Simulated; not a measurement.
**Calculated with an electronic-structure code: EuO, settings compared**

Run with:

```bash
dft run input.yaml --threads 1 --pin off --max-ram 2560MiB --backend cpu --events-out ev --progress --plain --runs-dir out
```

The input file (plane waves):

```yaml
crystal:
  lattice:
    - [2.600725, 5.20145, 2.600725]
    - [2.600725, 0.0, 2.600725]
    - [-2.600725, 0.0, 2.600725]
  atoms:
    - { symbol: Eu, position: [0.0, 0.0, 0.0], spin: -0.9 }
    - { symbol: Eu, position: [0.5, 0.0, 0.5], spin: 0.9 }
    - { symbol: O, position: [0.0, 0.5, 0.5] }
    - { symbol: O, position: [0.5, 0.5, 0.0] }
kpoints:
  mp_grid: { grid: [6, 6, 6], shift: [0, 0, 0] }
magnetization:
  spin_polarized: true
scf:
  occupations: { method: fermi_dirac, width: 0.1074 }
hamiltonian:
  pseudopotentials: { kind: paw }
  xc: pbesol
  hubbard:
    projectors: all-electron-ortho-atomic
    sites: [{ species: Eu, l: f, u_eff: 5.3 }]
    double_counting: amf
basis:
  ecutwfc: 420
output:
  forces: true
  stress: true
  eigenvalues: true
  write_density: true
  write_potential: true
  elf: true
  volumetric_format: npy
```

Origin of the cell: a database entry, scaled a little.

Output of this run (shortened):

```
Eu: projections on atomic orbitals take those of the free atom [Kr 4d10] 4f7 5s2 5p6 5d0 6s2, of charge +0.00 (hamiltonian.pseudopotentials.projection_atoms); the dataset's partial waves leav […]
O: projections on atomic orbitals take those of the free atom [He] 2s2 2p4, of charge +0.00 (hamiltonian.pseudopotentials.projection_atoms); the dataset's partial waves leave at most 1.9e-8 o […]
band count auto-derived: 36, from the close of a first SCF at 29 (N_el = 46.0; filled up to band 23; 29 by the electrons, moments and atoms)
Pseudopotentials: kind: paw
Pseudopotential: Eu, paw, valence charge 17, recommended cutoff 420 eV (normal), Eu.paw
Pseudopotential: O, paw, valence charge 6, recommended cutoff 420 eV (normal), O.paw
Functional definition: PBEsol
  exchange = pbesol_x
  correlation = pbesol_c
Crystal: 4 atoms, lattice volume = 70.363 Å³
Basis set: ecut = 420 eV, 1393 PW (Γ), exchange–correlation on 90×50×50 points (8 copies of the dense FFT grid, shifted against one another)
Bands: 29, of which v1, the nominal top of the filled ones, is band 23 counted from 1 (22 counted from 0)
Symmetry: 16 space group operations
Space group: P4/mmm (ITA 123), of the structure as read, at distance tolerance 4.1e-5 Å
[… 11 lines left out …]
Starting magnetic order: antiferromagnet; a translation exchanges its spin sublattices: spin-degenerate at every k-point
Functional: x = pbesol(κ = 0.804, μ = 0.123457), c = pbesol(β = 0.046)
the translation (0.5, 0, 0.5) carries every atom to within crystal.symmetry.tolerance of an atom of its element with the starting moment reversed, but both spin channels are solved: the dense […]
SCF iter   1: F=—  HF=-18446.997175 eV  Δρ=3.13e-1  dr2=9.56e0  dr2_m=6.15e1  M=0.000 μB ∫|m|=8.903 μB
SCF iter   2: F=—  HF=-18433.557780 eV  Δρ=1.87e-1  dr2=2.84e0  dr2_m=2.20e1  M=-0.000 μB ∫|m|=13.343 μB
SCF iter   3: F=—  HF=-18428.635404 eV  Δρ=1.85e-2  dr2=5.42e-1  dr2_m=5.28e-2  M=-0.000 μB ∫|m|=13.446 μB
SCF iter   4: F=—  HF=-18439.812963 eV  Δρ=2.43e-2  dr2=7.73e-1  dr2_m=1.38e-1  M=0.000 μB ∫|m|=13.787 μB
SCF iter   5: F=—  HF=-18447.659293 eV  Δρ=9.55e-3  dr2=6.05e-2  dr2_m=4.19e-2  M=-0.001 μB ∫|m|=13.575 μB
[… 18 lines left out …]
SCF iter  24: F=—  HF=-18456.798352 eV  Δρ=8.08e-5  dr2=7.43e-6  dr2_m=1.67e-6  M=-0.001 μB ∫|m|=13.588 μB
SCF iter  25: F=—  HF=-18456.798382 eV  Δρ=2.24e-4  dr2=3.60e-5  dr2_m=8.00e-6  M=0.001 μB ∫|m|=13.592 μB
SCF iter  26: F=—  HF=-18456.798381 eV  Δρ=5.33e-5  dr2=2.42e-6  dr2_m=3.37e-7  M=-0.000 μB ∫|m|=13.592 μB
SCF iter  27: F=—  HF=-18456.798381 eV  Δρ=4.84e-5  dr2=1.62e-6  dr2_m=3.65e-7  M=-0.000 μB ∫|m|=13.591 μB
SCF iter  28: F=-18456.798381 eV  HF=-18456.798381 eV  Δρ=9.85e-6  dr2=7.51e-8  dr2_m=2.11e-8  M=-0.000 μB ∫|m|=13.591 μB
an SCF along what the orbitals of the run's state read of its open shells (or to have them read: on a GPU, or by another smearing), with 8 of the crystal's symmetry operations given up (64 k- […]
the search or the solves at the SCF's close seem to have found levels that the self-consistency loop had missed (the run counts 2). By its estimate they hold under 1e-12 electrons; where the […]
SCF converged after 2 iterations
Stability not told: the lowest value that the SCF's own minimisation read on its close, 5.9e-2 (residual 9.4e-4), is positive but too near zero to vouch for directions that it does not look a […]
Magnetization: 0.0000 μB (23.0000 up, 23.0000 down)
Absolute magnetization: 9.7823 μB (∫|ρ↑−ρ↓|, with the PAW one-centre terms)
Spin contamination: 6.5664 ħ² per cell (⟨S²⟩ above its minimum at these occupations)
Per-site moments (μB) at R_I (Å): [(-4.577046, 1.072799), (4.577046, 1.072799), (0.018988, 1.072799), (-0.018988, 1.072799)]
Free energy (F): -18460.088222 eV
Harris-Foulkes:  -18460.088222 eV  (|F-HF|=3.64e-12)
Internal energy: -18459.954939 eV  (E = F + TS)
E sigma→0 (E₀):  -18460.021580 eV
Entropy (-TS):   -0.133283 eV (-33.321 meV/atom)
Fermi energy:    13.623127 eV
--- Per-component energies (eV) ---
  E_band       = 74.933421
  E_kinetic    = 1060.432979
  E_local      = -3964.733011  (includes V_loc(G=0)·N_el)
  E_nonlocal   = 1025.170073
  E_hartree    = 1532.823618
  E_xc         = -503.690829
  E_vxc        = -599.540866  (∫ρ·V_xc dr)
  E_hubbard    = -8.848147  (on-site DFT+U / exact-exchange correction)
  E_vhub       = -17.696293  (the Hubbard potential's part of the band-sum identity)
  E_paw        = -12861.806055  (= ΣΔE_a)
  E_vpaw       = -494.351381  (= ΣTr[D̂ρ^β])
  E_aug_tail   = 0.004685  (compensation charges beyond the density's cutoff)
  E_ewald      = -4740.552491
[… 6 lines left out …]
  atom   1  Eu     0.000000     0.000000     0.000000
  atom   2  Eu    -0.000000     0.000000     0.000000
  atom   3  O     -0.000000     0.000000     0.000000
  atom   4  O      0.000000     0.000000     0.000000
  max |Σ_I F_I| component: 0.0 eV/Å
--- Stress (GPa, compression-positive) ---
      -12.319735       0.000000       0.000000
        0.000000     -10.970720       0.000000
        0.000000       0.000000     -12.319735
  P = ⅓ Tr σ = -11.8701 GPa (-118.701 kbar)
Occupation matrices written to <dir>
```

The same input was run again with these changes:

1. `magnetization` { spin_polarized: true } → { spin_polarized: true } (starts: small); `scf.occupations.method` fermi_dirac → gaussian; `scf.occupations.width` 0.1074 → 0.05; typed moments: Eu1 0.2, Eu2 0.2, O3 0.2, O4 0.2
2. `scf.convergence.dr2_threshold` default → 0.0001; `basis.xc_grid` default → 1
3. `hamiltonian.hubbard` { projectors: all-electron-ortho-atomic, sites: [{ species: Eu, l: f, u_eff: 5.3 }], double_counting: amf } → { sites: [{ species: Eu, l: f, u_eff: 3.0 }], double_counting: amf }; `scf.occupations.width` 0.1074 → default; `scf.occupations.method` fermi_dirac → tetrahedron_uncorrected

| run | end | SCF iterations | P (GPa) | max force component (eV/Å) | moment (μB) | ΔE(σ→0) (meV/atom) |
| --- | --- | --- | --- | --- | --- | --- |
| base | converged | 60 | -11.87 | 0.000 | 0.00 | 0 |
| 1 | converged | 52 | -10.30 | 0.000 | 9.93 | -2.23 |
| 2 | converged | 46 | -11.87 | 0.000 | 0.00 | 0.00 |
| 3 | cut by time | 52 | – | – | – | – |

Energies are compared only where functional, datasets, charge and starting cell are the same.

Caveats of the base run: no spin-orbit coupling, though heavy elements are present; one start, so the magnetic state may not be the lowest; the k mesh is coarse if the cell is a metal.

Run 2: the SCF threshold is loose for forces.

Time of the base run: 12 min on 1 thread of Intel(R) Xeon(R) Platinum 8259CL CPU @ 2.50GHz (Skylake/Cascade Lake), on a shared host, peak memory 1.2 GiB, from the program's own first density.
